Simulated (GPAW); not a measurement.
# C (Fd-3m) in GPAW: further runs, part 2 of 2

GPAW 26.7.0.

### 4 Equation of state, TPSS+D4

run.py reads:

```python
import spglib
from ase import Atoms
from ase.calculators.mixing import SumCalculator
from ase.eos import EquationOfState
from ase.io import Trajectory, read
from ase.units import GPa
from dftd4.ase import DFTD4
from gpaw import GPAW, PW

atoms = read('C.cif')
cell, positions, numbers = spglib.find_primitive(
    (atoms.cell[:], atoms.get_scaled_positions(), atoms.numbers), symprec=1e-4)
atoms = Atoms(numbers, cell=cell, scaled_positions=positions, pbc=True)

traj = Trajectory('eos.traj', 'w')
volumes, energies = [], []
for x in [0.94, 0.96, 0.98, 1.0, 1.02, 1.04, 1.06]:
    a = atoms.copy()
    a.set_cell(atoms.cell * x**(1 / 3), scale_atoms=True)
    calc = GPAW(mode=PW(800),
                xc='MGGA_X_TPSS+MGGA_C_TPSS',
                kpts={'size': (10, 10, 10), 'gamma': True},
                occupations={'name': 'fermi-dirac', 'width': 0.05},
                nbands=11,
                convergence={'density': 1e-05, 'energy': 1e-05},
                eigensolver='davidson',
                maxiter=150,
                txt=f'eos-{x:.2f}.txt')
    a.calc = SumCalculator([calc, DFTD4(method='tpss')])
    energies.append(a.get_potential_energy())
    volumes.append(a.get_volume())
    p = -a.get_stress()[:3].mean() / GPa
    calc.write(f'eos-{x:.2f}.gpw')
    traj.write(a)
    print(f'{x:.2f} {volumes[-1]:10.4f} A^3 {energies[-1]:14.6f} eV {p:9.3f} GPa', flush=True)

v0, e0, B = EquationOfState(volumes, energies, eos='birchmurnaghan').fit()
print(f'V0 = {v0:.4f} A^3, E0 = {e0:.6f} eV, B0 = {B / GPa:.2f} GPa')
```

C.cif reads:

```cif
data_C
_cell_length_a 3.56674000
_cell_length_b 3.56674000
_cell_length_c 3.56674000
_cell_angle_alpha 90.00000000
_cell_angle_beta 90.00000000
_cell_angle_gamma 90.00000000
_space_group_name_H-M_alt 'Fd-3m'
_space_group_name_Hall 'F 4d 2 3 -1d'
_space_group_IT_number 227
loop_
_space_group_symop_operation_xyz
'x,y,z'
'-y+1/4,x+1/4,z+1/4'
'-x,-y+1/2,z+1/2'
'y+3/4,-x+1/4,z+3/4'
'x,-y,-z'
'-y+1/4,-x+3/4,-z+3/4'
'-x,y+1/2,-z+1/2'
'y+3/4,x+3/4,-z+1/4'
'z,x,y'
'z+1/4,-y+1/4,x+1/4'
'z+1/2,-x,-y+1/2'
'z+3/4,y+3/4,-x+1/4'
'-z,x,-y'
'-z+3/4,-y+1/4,-x+3/4'
'-z+1/2,-x,y+1/2'
'-z+1/4,y+3/4,x+3/4'
'y,z,x'
'x+1/4,z+1/4,-y+1/4'
'-y+1/2,z+1/2,-x'
'-x+1/4,z+3/4,y+3/4'
'-y,-z,x'
'-x+3/4,-z+3/4,-y+1/4'
'y+1/2,-z+1/2,-x'
'x+3/4,-z+1/4,y+3/4'
'-x+1/4,-y+1/4,-z+1/4'
'y,-x,-z'
'x+1/4,y+3/4,-z+3/4'
'-y+1/2,x,-z+1/2'
'-x+1/4,y+1/4,z+1/4'
'y,x+1/2,z+1/2'
'x+1/4,-y+3/4,z+3/4'
'-y+1/2,-x+1/2,z'
'-z+1/4,-x+1/4,-y+1/4'
'-z,y,-x'
'-z+3/4,x+1/4,y+3/4'
'-z+1/2,-y+1/2,x'
'z+1/4,-x+1/4,y+1/4'
'z+1/2,y,x+1/2'
'z+3/4,x+1/4,-y+3/4'
'z,-y+1/2,-x+1/2'
'-y+1/4,-z+1/4,-x+1/4'
[... 89 lines left out ...]
'-z+1/4,x+1/4,y+1/4'
'-z,-y+1/2,x+1/2'
'z+3/4,-x+1/4,y+3/4'
'z,y,x'
'z+1/4,x+1/4,-y+1/4'
'z+1/2,-y+1/2,-x'
'-y+3/4,-z+1/4,-x+3/4'
'-x+1/2,-z,y+1/2'
'y+1/4,-z+3/4,x+3/4'
'x+1/2,-z+1/2,-y'
'y+3/4,z+1/4,-x+3/4'
'x,z+1/2,y+1/2'
'-y+1/4,z+3/4,x+3/4'
'-x,z,-y'
'x+1/2,y+1/2,z'
'-y+3/4,x+3/4,z+1/4'
'-x+1/2,-y,z+1/2'
'y+1/4,-x+3/4,z+3/4'
'x+1/2,-y+1/2,-z'
'-y+3/4,-x+1/4,-z+3/4'
'-x+1/2,y,-z+1/2'
'y+1/4,x+1/4,-z+1/4'
'z+1/2,x+1/2,y'
'z+3/4,-y+3/4,x+1/4'
'z,-x+1/2,-y+1/2'
'z+1/4,y+1/4,-x+1/4'
'-z+1/2,x+1/2,-y'
'-z+1/4,-y+3/4,-x+3/4'
'-z,-x+1/2,y+1/2'
'-z+3/4,y+1/4,x+3/4'
'y+1/2,z+1/2,x'
'x+3/4,z+3/4,-y+1/4'
'-y,z,-x'
'-x+3/4,z+1/4,y+3/4'
'-y+1/2,-z+1/2,x'
'-x+1/4,-z+1/4,-y+1/4'
'y,-z,-x'
'x+1/4,-z+3/4,y+3/4'
'-x+3/4,-y+3/4,-z+1/4'
'y+1/2,-x+1/2,-z'
'x+3/4,y+1/4,-z+3/4'
'-y,x+1/2,-z+1/2'
'-x+3/4,y+3/4,z+1/4'
'y+1/2,x,z+1/2'
'x+3/4,-y+1/4,z+3/4'
'-y,-x,z'
'-z+3/4,-x+3/4,-y+1/4'
'-z+1/2,y+1/2,-x'
'-z+1/4,x+3/4,y+3/4'
'-z,-y,x'
'z+3/4,-x+3/4,y+1/4'
'z,y+1/2,x+1/2'
'z+1/4,x+3/4,-y+3/4'
'z+1/2,-y,-x+1/2'
'-y+3/4,-z+3/4,-x+1/4'
'-x+1/2,-z+1/2,y'
'y+1/4,-z+1/4,x+1/4'
'x+1/2,-z,-y+1/2'
'y+3/4,z+3/4,-x+1/4'
'x,z,y'
'-y+1/4,z+1/4,x+1/4'
'-x,z+1/2,-y+1/2'
loop_
_atom_site_label
_atom_site_type_symbol
_atom_site_symmetry_multiplicity
_atom_site_Wyckoff_symbol
_atom_site_fract_x
_atom_site_fract_y
_atom_site_fract_z
_atom_site_occupancy
C1 C 8 a 0.2500000000 0.2500000000 0.2500000000 1
```

Potentials or basis: GPAW PAW data sets (gpaw-data 1.2.1), pw.

The run is started by

```sh
$ OMP_NUM_THREADS=1 python run.py
```

Hardware: 1 thread of Intel Xeon Platinum 8375C at 2.90GHz (Ice Lake), shared host.

It converged, with:

| Quantity | Value |
| --- | --- |
| Equilibrium volume | 5.60 Å³/atom (rough: see the caveat) |
| Bulk modulus | 444 GPa (rough) |

Energy against volume, from the lowest point:
```tsv
volume (Å³/atom)	energy (meV/atom)
5.332	18.73
5.445	5.70
5.558	0.00
5.672	0.86
5.785	7.71
5.899	20.06
6.012	37.32
```

Caveat: the PAW data sets were made with another functional, which shifts forces and pressure a little.

### 5 Band structure, OLYP

run.py reads:

```python
from ase.dft.bandgap import bandgap
from ase.io import read, write
from ase.units import GPa
from gpaw import GPAW, PW, setup_paths

setup_paths.insert(0, '.')

atoms = read('C.cif')

calc = GPAW(mode=PW(800),
            xc='GGA_X_OPTX+GGA_C_LYP',
            kpts={'size': (10, 10, 10), 'gamma': True},
            occupations={'name': 'fermi-dirac', 'width': 0.05},
            nbands=11,
            convergence={'density': 1e-05, 'energy': 1e-05},
            eigensolver='davidson',
            maxiter=150,
            txt='gpaw.txt')
atoms.calc = calc
energy = atoms.get_potential_energy()
forces = atoms.get_forces()
stress = atoms.get_stress()
calc.write('gs.gpw')
write('result.traj', atoms)
print(f'Energy: {energy:.6f} eV')
print('Forces (eV/A):')
print(forces.round(4))
print('Stress (GPa):', (stress / GPa).round(3))
print('Fermi level:', round(calc.get_fermi_level(), 4), 'eV')
print(f'Gap: {bandgap(calc)[0]:.4f} eV, direct: {bandgap(calc, direct=True)[0]:.4f} eV')

path = atoms.cell.bandpath('GXWKGLUWLK,UX', npoints=60, eps=1e-4)
bs_calc = calc.fixed_density(kpts=path, symmetry='off', nbands=18,
                             convergence={'bands': 'CBM+6.0', 'eigenstates': 1e-6}, txt='bands.txt')
bs = bs_calc.band_structure()
bs.write('bs.json')
print(f'Gap on the path: {bandgap(bs_calc)[0]:.4f} eV')
```

C.cif reads:

```cif
data_C
_cell_length_a 2.52206604
_cell_length_b 2.52206604
_cell_length_c 2.52206604
_cell_angle_alpha 60.00000000
_cell_angle_beta 60.00000000
_cell_angle_gamma 60.00000000
_space_group_name_H-M_alt 'P1'
_space_group_name_Hall 'P 1'
_space_group_IT_number 1
loop_
_space_group_symop_operation_xyz
'x,y,z'
loop_
_atom_site_label
_atom_site_type_symbol
_atom_site_symmetry_multiplicity
_atom_site_Wyckoff_symbol
_atom_site_fract_x
_atom_site_fract_y
_atom_site_fract_z
_atom_site_occupancy
C1 C 1 a 0.7500000000 0.7500000000 0.7500000000 1
C2 C 1 a 0.5000000000 0.5000000000 0.5000000000 1
```

Potentials or basis: PAW data sets generated in the run's folder for this functional, pw.

The run is started by

```sh
$ gpaw-setup -f GGA_X_OPTX+GGA_C_LYP C
$ OMP_NUM_THREADS=1 python run.py
```

gpaw.txt:

```text
__  _  _
 | _ |_)|_||  |
 |__||  | ||/\| - 26.7.0

Input parameters:
  mode=PW(ecut=800.0),
  convergence={'density': 1e-05, 'energy': 1e-05},
  eigensolver=Davidson(niter=2),
  kpts=MonkhorstPack(size=(10, 10, 10), gamma=True),
  maxiter=150,
  nbands=11,
  occupations=Occupations(name='fermi-dirac', width=0.05),
  xc=XC(name='GGA_X_OPTX+GGA_C_LYP')

Diagonalizing LCAO Hamiltonian
Converting LCAO to pw mode

           C
       C

Atoms  # Å, Bohr magnetons
|   | symbol |        x |        y |        z |    initial magnetic moments |
|---|--------|----------|----------|----------|-----------------------------|
| 0 |      C | 3.783099 | 2.184173 | 1.544444 | ( 0.0000,  0.0000,  0.0000) |
| 1 |      C | 2.522066 | 1.456116 | 1.029629 | ( 0.0000,  0.0000,  0.0000) |

Unit cell  # Å
| periodic |        x |        y |        z |  lengths |    angles |
|----------|----------|----------|----------|----------|-----------|
|      yes | 2.522066 | 0.000000 | 0.000000 | 2.522066 | 60.000000 |
|      yes | 1.261033 | 2.184173 | 0.000000 | 2.522066 | 60.000000 |
|      yes | 1.261033 | 0.728058 | 2.059258 | 2.522066 | 60.000000 |

Number of symmetries: 24
Symmetry operations  # r_c * U_cc + t_c -> r_c
|    | kind |            matrix            |
|----|------|------------------------------|
|  0 |  E   |  1, 0, 0,  0, 1, 0,  0, 0, 1 |
|  1 |  σ   |  1, 0, 0,  0, 0, 1,  0, 1, 0 |
|  2 |  σ   |  1, 0,-1,  0, 1,-1,  0, 0,-1 |
|  3 |  C3  |  1, 0,-1,  0, 0,-1,  0, 1,-1 |
|  4 |  C3  |  1,-1, 0,  0,-1, 1,  0,-1, 0 |
|  5 |  σ   |  1,-1, 0,  0,-1, 0,  0,-1, 1 |
[... 123 lines left out ...]
maximum number of iterations: 150

SCF iterations
|iter     | |      energy | eigst |  dens |
|---------|-|-------------|-------|-------|
|iter:   1| |  -17.558249 | +0.13 |       |
|iter:   2| |  -17.504978 | -2.63 | -0.82 |
|iter:   3| |  -17.183570 | -1.58 | -0.85 |
|iter:   4| |  -17.190252 | -2.68 | -1.53 |
|iter:   5| |  -17.191581 | -4.00 | -2.20 |
|iter:   6| |  -17.191601 | -5.60 | -3.19 |
|iter:   7| |  -17.191606c| -6.52 | -3.63 |
|iter:   8| |  -17.191606c| -8.29c| -4.77 |
|iter:   9| |  -17.191606c| -9.76c| -5.30c|

Converged in 9 steps
Energy contributions relative to reference atoms: (reference = -2057.815895)

Energy contributions:
  Kinetic:          16.765746
  Coulomb:         -15.820402
  Zero:              0.043620
  External:          0.000000
  Xc:              -18.180571
  Entropy:           0.000000
  Spinorbit:         0.000000
  ----------------------------
  Free energy:     -17.191606
  Extrapolated:    -17.191606

dipole moment: (3.018022, 1.742456, 1.232102)  # |e|*Ang

Fermi level: 14.017
Eigenvalues  # (at kpt = [0.000, 0.000, 0.000])
| band index |      eig [eV] | occ [0-2] |
|------------|---------------|-----------|
|          0 |        -9.461 |     2.000 |
|          1 |        12.168 |     2.000 |
|          2 |        12.168 |     2.000 |
|          3 |        12.168 |     2.000 |
|          4 |        17.765 |     0.000 |
|          5 |        17.765 |     0.000 |
|          6 |        17.765 |     0.000 |
|          7 |        25.398 |     0.000 |
|          8 |        31.723 |     0.000 |
|          9 |        38.591 |     0.000 |
|         10 |        39.795 |     0.000 |

Gap: 4.162 eV
Transition (v -> c):
  (s=0, k=0, n=3, [0.00, 0.00, 0.00]) -> (s=0, k=24, n=4, [0.40, 0.40, 0.00])
Direct/indirect transitions are different
Direct gap: 5.597 eV
Transition at: (s=0, k=0, n=3, [0.00, 0.00, 0.00])

Forces  # eV/Ang
|        x |       y |        z |
|----------|---------|----------|
|  0.00000 | 0.00000 |  0.00000 |  # C    0
| -0.00000 | 0.00000 | -0.00000 |  # C    1

Stress tensor  # eV/Ang^3
|         x |         y |         z |
|-----------|-----------|-----------|
|  0.012053 | -0.000000 | -0.000000 |
| -0.000000 |  0.012053 | -0.000000 |
| -0.000000 | -0.000000 |  0.012053 |

# Writing to gs.gpw (mode='')
```

stdout:

```text
Energy: -17.191606 eV
Forces (eV/A):
[[ 0.  0.  0.]
 [-0.  0. -0.]]
Stress (GPa): [ 1.931  1.931  1.931 -0.    -0.    -0.   ]
Fermi level: 14.0174 eV
Gap: 4.1624 eV, direct: 5.5970 eV
Gap on the path: 4.1247 eV
```

Hardware: 1 thread of Intel Xeon Platinum 8375C at 2.90GHz (Ice Lake), shared host.

Results:

```yaml
Free_energy: -17.1916 eV
Pressure: -1.9 GPa
Band_gap_on_the_k_mesh: 4.16 eV, indirect (least direct gap 5.60 eV)
Band_gap_along_the_path: 4.12 eV, indirect (least direct gap 5.60 eV)
```

Levels at the corners of the path, in eV from the valence-band top:
```csv
point,band 1,band 2,band 3,band 4,band 5,band 6,band 7
Γ,-21.63,0.00,0.00,0.00,5.60,5.60,5.60
X,-12.91,-12.91,-6.34,-6.34,4.76,4.76,16.99
W,-12.14,-12.14,-8.35,-8.35,10.73,10.73,12.32
K,-13.15,-11.87,-9.34,-5.40,5.68,10.80,14.49
Γ,-21.63,0.00,0.00,0.00,5.60,5.60,5.60
L,-15.89,-13.44,-2.82,-2.82,8.48,8.48,8.75
U,-13.15,-11.87,-9.34,-5.40,5.68,10.80,14.49
W,-12.14,-12.14,-8.35,-8.35,10.73,10.73,12.32
L,-15.89,-13.44,-2.82,-2.82,8.48,8.48,8.75
K,-13.15,-11.87,-9.34,-5.40,5.68,10.80,14.49
U,-13.15,-11.87,-9.34,-5.40,5.68,10.80,14.49
X,-12.91,-12.91,-6.34,-6.34,4.76,4.76,16.99
```

### 6 Against experiment

Step 3. A measured bulk modulus of C is 444.8 GPa (quoted in “Equation of state of cubic boron nitride at high pressures and temperatures”, 2007, arxiv:cond-mat/0702656); the calculated 442 GPa misses it by -0.5 %. 3 values of this kind are on record (442 to 444.8 GPa); this one was drawn at random among those near their median, those with a stated uncertainty first. The fit is for a static lattice scaled at fixed shape and fixed fractional positions. The cell as given is a measured one (5.67 Å³/atom); PW91+D4 puts the equilibrium volume -0.6 % from it, thermal expansion not counted.
